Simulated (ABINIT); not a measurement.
# FeSi2 (Linzhiite) (P4/mmm) in ABINIT: notebook, part 2 of 2

ABINIT 10.8.3 (patched build). The steps go on from the part before.

### 3 Band structure, PBEsol, collinear spin, ferromagnetic start

Contents of run.abi:

```
# Datasets: ground state, then fixed potential
ndtset 2

# Pseudopotentials
pp_dirpath "./"
pseudos "Fe.GGA_PBE-JTH.xml, Si.GGA_PBE-JTH.xml"

# Structure
acell 3*1.0 Angstrom
rprim
     2.6840000000     0.0000000000     0.0000000000
     0.0000000000     2.6840000000     0.0000000000
     0.0000000000     0.0000000000     5.1280000000
ntypat 2
znucl 26 14
natom 3
typat 1 2 2
xred
     0.0000000000     0.0000000000     0.0000000000
     0.5000000000     0.5000000000     0.7300000000
     0.5000000000     0.5000000000     0.2700000000

# Plane-wave basis
ecut 26.0
pawecutdg 48.0
pawxcdev 0

# Exchange and correlation
ixc -116133

# Bands and occupations
occopt 3
tsmear 0.00183747

# Spin
nsppol 2
spinat
     0.0000000000     0.0000000000     3.0000000000
     0.0000000000     0.0000000000     0.0000000000
     0.0000000000     0.0000000000     0.0000000000

# SCF cycle
nstep 100

# Output
iomode 3
prtwf 0
prteig 0
prtebands 0
prtden1 1

# Dataset 1
kptopt1 1
ngkpt1 10 10 5
nshiftk1 1
shiftk1 0.0 0.0 0.0
nband1 17
tolvrs1 1.0e-9

# Dataset 2: bands along G-X-M-G-Z-R-A-Z
iscf2 -2
getden2 1
nband2 23
nbdbuf2 4
tolwfr2 1.0e-11
kptopt2 -7
ndivsm2 5
prteig2 1
prtvol2 -3
kptbounds2
     0.0000000000     0.0000000000     0.0000000000
     0.0000000000     0.5000000000     0.0000000000
     0.5000000000     0.5000000000     0.0000000000
     0.0000000000     0.0000000000     0.0000000000
     0.0000000000     0.0000000000     0.5000000000
     0.0000000000     0.5000000000     0.5000000000
     0.5000000000     0.5000000000     0.5000000000
     0.0000000000     0.0000000000     0.5000000000
```

Potentials or basis: JTH PAW PBE v2.0.

Launch:

```
abinit run.abi > log 2>&1
```

run.abo:

```text
.Version 10.8.3 of ABINIT
 DATASET    1 : space group P4/m m m (#123); Bravais tP (primitive tetrag.)
================================================================================
 Values of the parameters that define the memory need for DATASET  1.
     intxc =       0    ionmov =       0      iscf =      17    lmnmax =      18
     lnmax =       6     mgfft =      48  mpssoang =       3    mqgrid =    3023
     natom =       3  nloc_mem =       2    nspden =       2   nspinor =       1
    nsppol =       2      nsym =      16    n1xccc =       1    ntypat =       2
    occopt =       3   xclevel =       2
       mpw =        1604          nfft =       27648          nkpt =          63
 PAW method is used; the additional fine FFT grid is defined by:
   mgfftf=        64    nfftf =     65536
================================================================================
================================================================================

 DATASET    2 : space group P4/m m m (#123); Bravais tP (primitive tetrag.)
================================================================================
 Values of the parameters that define the memory need for DATASET  2.
     intxc =       0    ionmov =       0      iscf =      -2    lmnmax =      18
     lnmax =       6     mgfft =      48  mpssoang =       3    mqgrid =    3023
     natom =       3  nloc_mem =       2    nspden =       2   nspinor =       1
    nsppol =       2      nsym =      16    n1xccc =       1    ntypat =       2
    occopt =       3   xclevel =       2
       mpw =        1604          nfft =       27648          nkpt =          74
 PAW method is used; the additional fine FFT grid is defined by:
   mgfftf=        64    nfftf =     65536
================================================================================
================================================================================

--------------------------------------------------------------------------------
------------- Echo of variables that govern the present computation ------------
--------------------------------------------------------------------------------
 -outvars: echo values of preprocessed input variables --------
            acell      1.8897261259E+00  1.8897261259E+00  1.8897261259E+00 Bohr
              amu      5.58470000E+01  2.80855000E+01
             ecut      2.60000000E+01 Hartree
           getden1          0
           getden2          1
             iscf1         17
             iscf2         -2
              ixc     -116133
           jdtset        1    2
           kptopt1          1
           kptopt2         -7
         kptrlatt       10    0    0      0   10    0      0    0    5
          kptrlen1     4.84525779E+01
          kptrlen2     3.00000000E+01
            natom           3
            nband1         17
            nband2         23
           nbdbuf1          0
           nbdbuf2          4
           ndtset           2
[... 1574 lines left out ...]
              =  1.000000000000  1.000000000000  1.000000000000 angstroms
 Eigenvalues (hartree) for nkpt=  74  k points, SPIN UP:
 kpt#   1, nband= 23, wtk=  1.00000, kpt=  0.0000  0.0000  0.0000 (reduced coord)
  -2.80930   -1.56900   -1.56900   -1.56431   -0.13284    0.04166    0.08729    0.24861
   0.32054    0.32531    0.32531    0.35767    0.54746    0.54746    0.61700    0.64961
   0.68124    0.68640    0.73311    0.73311    0.80617    0.80617    0.89267
 kpt#   2, nband= 23, wtk=  1.00000, kpt=  0.0000  0.0500  0.0000 (reduced coord)
  -2.80928   -1.56913   -1.56899   -1.56429   -0.13096    0.04299    0.08908    0.24860
   0.32047    0.32362    0.32567    0.35591    0.52572    0.55018    0.61922    0.66133
   0.66502    0.69070    0.73367    0.75110    0.78530    0.80863    0.90122
 kpt#   3, nband= 23, wtk=  1.00000, kpt=  0.0000  0.1000  0.0000 (reduced coord)
  -2.80925   -1.56949   -1.56896   -1.56425   -0.12535    0.04693    0.09443    0.24816
   0.31872    0.31998    0.32672    0.35102    0.48473    0.55804    0.62324    0.63131
   0.66755    0.71464    0.73532    0.75196    0.77821    0.81588    0.91972
 kpt#   4, nband= 23, wtk=  1.00000, kpt=  0.0000  0.1500  0.0000 (reduced coord)
  -2.80920   -1.57005   -1.56891   -1.56419   -0.11606    0.05337    0.10324    0.24588
   0.31105    0.31810    0.32836    0.34393    0.44418    0.57026    0.58959    0.63765
   0.66324    0.68900    0.73802    0.77338    0.80410    0.82757    0.94661
 kpt#   5, nband= 23, wtk=  1.00000, kpt=  0.0000  0.2000  0.0000 (reduced coord)
[... 264 lines left out ...]
  -2.80919   -1.56953   -1.56949   -1.56418   -0.07133   -0.05972    0.23808    0.25033
   0.28054    0.30631    0.34181    0.34958    0.47324    0.52080    0.52815    0.55828
   0.56367    0.76808    0.80183    0.83685    0.91973    0.92027    0.92697
 kpt#  72, nband= 23, wtk=  1.00000, kpt=  0.0714  0.0714  0.5000 (reduced coord)
  -2.80925   -1.56924   -1.56922   -1.56425   -0.08100   -0.06801    0.23229    0.24974
   0.28550    0.31578    0.33777    0.35052    0.47218    0.55055    0.55490    0.57267
   0.59197    0.71717    0.76331    0.80091    0.91089    0.95204    0.95666
 kpt#  73, nband= 23, wtk=  1.00000, kpt=  0.0357  0.0357  0.5000 (reduced coord)
  -2.80928   -1.56906   -1.56906   -1.56429   -0.08687   -0.07300    0.22854    0.24939
   0.29085    0.32167    0.32795    0.35589    0.47176    0.57807    0.58398    0.58513
   0.61758    0.66922    0.73213    0.76894    0.89524    0.98485    0.98667
 kpt#  74, nband= 23, wtk=  1.00000, kpt=  0.0000  0.0000  0.5000 (reduced coord)
  -2.80930   -1.56900   -1.56900   -1.56431   -0.08883   -0.07467    0.22724    0.24927
   0.29360    0.32366    0.32366    0.35768    0.47165    0.58837    0.58837    0.62044
   0.62936    0.62936    0.71905    0.75491    0.88849    1.00213    1.00250
 Eigenvalues (hartree) for nkpt=  74  k points, SPIN DOWN:
 kpt#   1, nband= 23, wtk=  1.00000, kpt=  0.0000  0.0000  0.0000 (reduced coord)
  -2.80930   -1.56900   -1.56900   -1.56431   -0.13284    0.04166    0.08729    0.24861
   0.32054    0.32531    0.32531    0.35767    0.54746    0.54746    0.61700    0.64961
   0.68124    0.68640    0.73311    0.73311    0.80617    0.80617    0.89267
 kpt#   2, nband= 23, wtk=  1.00000, kpt=  0.0000  0.0500  0.0000 (reduced coord)
  -2.80928   -1.56913   -1.56899   -1.56429   -0.13096    0.04299    0.08908    0.24860
   0.32047    0.32362    0.32567    0.35591    0.52572    0.55018    0.61922    0.66133
   0.66502    0.69070    0.73367    0.75110    0.78530    0.80863    0.90122
 kpt#   3, nband= 23, wtk=  1.00000, kpt=  0.0000  0.1000  0.0000 (reduced coord)
  -2.80925   -1.56949   -1.56896   -1.56425   -0.12535    0.04693    0.09443    0.24816
   0.31872    0.31998    0.32672    0.35102    0.48473    0.55804    0.62324    0.63131
   0.66755    0.71464    0.73532    0.75197    0.77821    0.81588    0.91972
 kpt#   4, nband= 23, wtk=  1.00000, kpt=  0.0000  0.1500  0.0000 (reduced coord)
  -2.80920   -1.57005   -1.56891   -1.56419   -0.11606    0.05337    0.10324    0.24588
   0.31105    0.31810    0.32836    0.34393    0.44418    0.57026    0.58959    0.63765
   0.66324    0.68900    0.73802    0.77338    0.80410    0.82757    0.94661
 kpt#   5, nband= 23, wtk=  1.00000, kpt=  0.0000  0.2000  0.0000 (reduced coord)
[... 265 lines left out ...]
   0.28054    0.30631    0.34181    0.34958    0.47324    0.52080    0.52815    0.55828
   0.56367    0.76808    0.80183    0.83685    0.91973    0.92027    0.92697
 kpt#  72, nband= 23, wtk=  1.00000, kpt=  0.0714  0.0714  0.5000 (reduced coord)
  -2.80925   -1.56924   -1.56922   -1.56425   -0.08100   -0.06801    0.23229    0.24974
   0.28550    0.31578    0.33777    0.35052    0.47218    0.55055    0.55490    0.57267
   0.59197    0.71717    0.76331    0.80091    0.91089    0.95204    0.95666
 kpt#  73, nband= 23, wtk=  1.00000, kpt=  0.0357  0.0357  0.5000 (reduced coord)
  -2.80928   -1.56906   -1.56906   -1.56429   -0.08687   -0.07300    0.22854    0.24939
   0.29085    0.32167    0.32795    0.35589    0.47176    0.57807    0.58398    0.58513
   0.61758    0.66922    0.73213    0.76894    0.89524    0.98485    0.98667
 kpt#  74, nband= 23, wtk=  1.00000, kpt=  0.0000  0.0000  0.5000 (reduced coord)
  -2.80930   -1.56900   -1.56900   -1.56431   -0.08883   -0.07467    0.22724    0.24927
   0.29360    0.32366    0.32366    0.35768    0.47165    0.58837    0.58837    0.62044
   0.62936    0.62936    0.71905    0.75491    0.88849    1.00213    1.00250

== END DATASET(S) ==============================================================
================================================================================

 -outvars: echo values of variables after computation  --------
            acell      1.8897261259E+00  1.8897261259E+00  1.8897261259E+00 Bohr
           etotal1    -1.3237712206E+02
            fcart1    -0.0000000000E+00 -0.0000000000E+00 -0.0000000000E+00
                      -0.0000000000E+00 -0.0000000000E+00 -4.5809868410E-03
                      -0.0000000000E+00 -0.0000000000E+00  4.5809868410E-03
            rprim      2.6840000000E+00  0.0000000000E+00  0.0000000000E+00
                       0.0000000000E+00  2.6840000000E+00  0.0000000000E+00
                       0.0000000000E+00  0.0000000000E+00  5.1280000000E+00
           strten1     4.0934938103E-05  4.0934938103E-05  1.0444452790E-04
                       0.0000000000E+00  0.0000000000E+00  0.0000000000E+00
           xangst      0.0000000000E+00  0.0000000000E+00  0.0000000000E+00
                       1.3420000000E+00  1.3420000000E+00  3.7434400000E+00
                       1.3420000000E+00  1.3420000000E+00  1.3845600000E+00
             xred      0.0000000000E+00  0.0000000000E+00  0.0000000000E+00
                       5.0000000000E-01  5.0000000000E-01  7.3000000000E-01
                       5.0000000000E-01  5.0000000000E-01  2.7000000000E-01
 Calculation completed.
```

Hardware: 1 thread of Arm Neoverse V2, shared host.

What came out:

```yaml
Free_energy: -3602.1650 eV
Pressure: -1.8 GPa
Largest_force: 0.236 eV/Å
Band_gap_on_the_k_mesh: none (metal or under the smearing width)
Net_moment: 0.00 μB per cell
Valence_electrons_inside_the_program's_atomic_spheres: Fe 14.78; Si 1.54
```

Forces in eV/Å, atoms in the order of the input:
```
Fe   0.000  0.000  0.000
Si   0.000  0.000 -0.236
Si   0.000  0.000  0.236
```

Levels at the corners of the path, in eV from the Fermi level:
Spin up:
```
point  band 10  band 11  band 12  band 13  band 14  band 15
    Γ    -1.52    -1.52    -0.64     4.52     4.52     6.41
    X    -3.19    -2.10    -1.10     0.11     1.44     2.32
    M    -3.21    -2.25     0.16     0.40     2.62     3.01
    Γ    -1.52    -1.52    -0.64     4.52     4.52     6.41
    Z    -1.57    -1.57    -0.64     2.46     5.63     5.63
    R    -2.46    -2.09    -1.11     0.59     2.29     4.90
    A    -3.38    -1.80     0.16     0.43     0.43     1.18
    Z    -1.57    -1.57    -0.64     2.46     5.63     5.63
```
Spin down:
| point | band 10 | band 11 | band 12 | band 13 | band 14 | band 15 |
| --- | --- | --- | --- | --- | --- | --- |
| Γ | -1.52 | -1.52 | -0.64 | 4.52 | 4.52 | 6.41 |
| X | -3.19 | -2.10 | -1.10 | 0.11 | 1.44 | 2.32 |
| M | -3.21 | -2.25 | 0.16 | 0.40 | 2.62 | 3.01 |
| Γ | -1.52 | -1.52 | -0.64 | 4.52 | 4.52 | 6.41 |
| Z | -1.57 | -1.57 | -0.64 | 2.46 | 5.63 | 5.63 |
| R | -2.46 | -2.09 | -1.11 | 0.59 | 2.29 | 4.90 |
| A | -3.38 | -1.80 | 0.16 | 0.43 | 0.43 | 1.18 |
| Z | -1.57 | -1.57 | -0.64 | 2.46 | 5.63 | 5.63 |

Caveat: the starting moments collapsed, and a magnetic state may lie lower; the PAW data sets were made with another functional, which shifts forces and pressure a little.
